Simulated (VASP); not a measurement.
The system is ZrCl4.

```
Zr Cl
1.0
     6.48132    0.00000    0.00000
     0.00000    7.58511    0.00000
    -1.98989    0.00000    5.93674
Zr Cl
2 8
Direct
  0.00000 0.83683 0.75000
  0.00000 0.16317 0.25000
  0.74912 0.35878 0.02202
  0.22323 0.89461 0.49667
  0.77677 0.10539 0.50333
  0.25088 0.64122 0.97798
  0.77677 0.89461 0.00333
  0.74912 0.64122 0.52202
  0.25088 0.35878 0.47798
  0.22323 0.10539 0.99667
```

The cell comes from a database or a generator and needn't be the stable form of this composition.

| Quantity | Value |
| --- | --- |
| Program | VASP 6.6.1 |
| Task | relaxation of cell and atoms |
| Functional | LDA |
| Potentials or basis | VASP PAW LDA potentials, release 64 (Zr_sv, Cl) |
| Cutoff | 600 eV |
| k mesh | 4 × 4 × 4 |
| Occupations | gaussian, width 0.02 eV |
| Spin | no spin polarisation |

At the start: pressure -2.5 GPa; volume 29.19 Å³/atom.

Q: How do energy, volume and symmetry change on relaxing?

A: Over 38 steps the energy falls by 21.6 meV/atom and the volume is 25.20 Å³/atom (-13.6 %); space group P2/c (No. 13, to 0.05 Å).

The path:
```tsv
step	energy change (eV)	largest force (eV/Å)	pressure (GPa)	volume (Å³)
1	0.0000	0.3305	-2.51	291.86
2	-0.0232	0.9294	2.11	272.99
3	-0.0956	0.3776	-0.20	281.50
4	-0.1152	0.2433	-0.14	278.25
5	-0.1152	0.2513	-0.14	278.07
6	-0.1333	0.2062	-0.15	275.23
7	-0.1432	0.2475	-0.13	271.08
8	-0.1635	0.1341	-0.10	267.52
9	-0.1935	0.1960	0.11	257.00
10	-0.1981	0.2747	-0.41	254.30
11	-0.2023	0.0876	-0.21	255.41
12	-0.2101	0.0570	0.15	252.63
13	-0.2105	0.0680	0.26	251.79
14	-0.2118	0.0673	-0.16	252.42
15	-0.2127	0.0286	0.00	252.17
16	-0.2131	0.0287	-0.02	252.22
17	-0.2136	0.0569	-0.08	252.35
18	-0.2137	0.0777	-0.10	252.40
19	-0.2138	0.0745	-0.10	252.38
20	-0.2141	0.0654	-0.07	252.32
21	-0.2144	0.0469	-0.02	252.21
22	-0.2145	0.0323	0.09	251.98
23	-0.2146	0.0231	0.05	252.07
24	-0.2147	0.0191	0.04	252.12
25	-0.2149	0.0164	0.00	252.26
26	-0.2149	0.0314	-0.08	252.56
27	-0.2149	0.0238	-0.06	252.45
28	-0.2151	0.0185	-0.04	252.39
29	-0.2152	0.0161	0.00	252.24
30	-0.2153	0.0128	0.01	252.20
31	-0.2154	0.0197	0.03	252.07
32	-0.2155	0.0245	-0.03	252.17
33	-0.2155	0.0201	-0.02	252.16
34	-0.2156	0.0175	-0.01	252.10
35	-0.2156	0.0127	0.01	251.98
36	-0.2156	0.0175	0.00	252.01
37	-0.2157	0.0074	0.00	252.00
38	-0.2157	0.0045	-0.02	252.04
```

Final structure:
```
Zr Cl
1.0
     6.13463    0.00000   -0.04401
     0.00000    7.15054    0.00000
    -1.92418    0.00000    5.75959
Zr Cl
2 8
Direct
  0.00000 0.83084 0.75000
  0.00000 0.16916 0.25000
  0.73710 0.37317 0.01076
  0.23468 0.88953 0.49465
  0.76532 0.11047 0.50535
  0.26290 0.62683 0.98924
  0.76532 0.88953 0.00535
  0.73710 0.62683 0.51076
  0.26290 0.37317 0.48924
  0.23468 0.11047 0.99465
```

Time and hardware: the LDA cell relaxation behind this (10 atoms in its input) took 3 h (wall time) on one MPI rank of Intel Xeon Platinum 8488C (Sapphire Rapids). Launch command: `mpirun -np 1 vasp_std > vasp.out`. The host was shared with other jobs, which can slow a run.
